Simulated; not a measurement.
# CaSe: one run, from forces to fields

The system is CaSe, a database entry, slightly rescaled. Wanted, at the geometry given: whether it is a metal or has a gap, how the charge is shared and how far the cell is from equilibrium.

The COD entry's cell or inner coordinates are ideal or old and differ from later refinements, so a difference from it is no clean test against experiment.

All numbers below are computed with an electronic-structure code (DFT, r2SCAN, no spin polarisation, plane waves, PAW).

## Step 1: The structure

It takes space group Fm-3m (No. 225, cubic). Conventional cell: a = 5.988 Å, b = 5.988 Å, c = 5.988 Å, α = 90.00°, β = 90.00°, γ = 90.00°. Ca (site symmetry m-3m) has 6 Se at 2.99 Å as nearest neighbours. Se (site symmetry m-3m) is surrounded by 6 Ca at 2.99 Å.

The coordinates stand in the input below.

The run starts from a saved solution of this cell (checkpoint.read), perhaps found on another mesh.

## Step 2: The run

Input file input.yaml:

```yaml
crystal:
  lattice:
    - [0.0, 2.994091, 2.994091]
    - [2.994091, 0.0, 2.994091]
    - [2.994091, 2.994091, 0.0]
  atoms:
    - { symbol: Ca, position: [0.0, 0.0, 0.0] }
    - { symbol: Se, position: [0.5, 0.5, 0.5] }
  symmetry: { tolerance: 0.0003 }
kpoints:
  mp_grid: { grid: [7, 7, 7], shift: [0, 0, 0] }
  band_path:
    path:
      - [0.0, 0.0, 0.0]
      - [0.5, 0.0, 0.5]
      - [0.625, 0.25, 0.625]
      - [0.375, 0.375, 0.75]
      - [0.0, 0.0, 0.0]
      - [0.5, 0.5, 0.5]
      - [0.5, 0.25, 0.75]
      - [0.5, 0.0, 0.5]
    npoints: 8
magnetization:
  spin_polarized: false
scf:
  occupations: { method: fermi_dirac, width: 0.0192 }
  lower_state_search: "off"
  max_iter: 200
hamiltonian:
  pseudopotentials: { kind: paw }
  xc: r2scan
basis:
  ecutwfc: 500
  fft_grid_basis: typed
output:
  forces: true
  stress: true
  eigenvalues: true
  bader: true
  populations: true
  elf: true
  write_potential: true
  volumetric_format: npy
  dos:
    e_range: [-12, 8]
    de: 0.05
    projected: { site_lists: { Ca: [Ca], Se: [Se] } }
checkpoint:
  read: saved_state
```

Before running it: what results should come out? Wanted: largest force; pressure; gap; least direct gap; Bader charges.

**Answer**, as computed:

```
                                      quantity                 value
                                 largest force            0.000 eV/Å
                                      pressure              -1.3 GPa
formation energy (elements from separate runs)         -2.32 eV/atom
                           gap (mesh and path)     2.58 eV, indirect
                              least direct gap               3.49 eV
                                 Bader charges  Ca +1.51, Se -1.51 e
```

**Reading.** There is a gap of 2.58 eV, with the least direct gap at 3.49 eV. Gaps from semilocal functionals tend to lie below the measured ones. The pressure of -1.3 GPa says the cell is too large. At the density minimum between Ca and Se (2.99 Å) the ELF is 0.11 and the density 0.15 e/Å³, a closed-shell (ionic or weak) contact. Set against separate runs on the elements (Ca fcc, Se trigonal (grey) selenium), it forms at -2.32 eV per atom, so it is bound against them, though other compounds may compete.

A measured gap of CaSe is 3.85 eV (indirect; 2 K; a printed reference work, monograph, original work of 1988); the calculated 2.58 eV misses it by -33.1 %. The calculation is for zero temperature, without spin-orbit coupling, at a pressure of -1.3 GPa, and reads a Kohn-Sham gap on the points sampled.

**Sources of the measured values.**

From a printed reference work, monograph, original work of 1988, for a bulk crystal of CaSe at 2 K: band gap 3.85 eV (indirect).

The run behind this (2 atoms in its input) took 14 s on one thread (processor not recorded). The program was a development build.
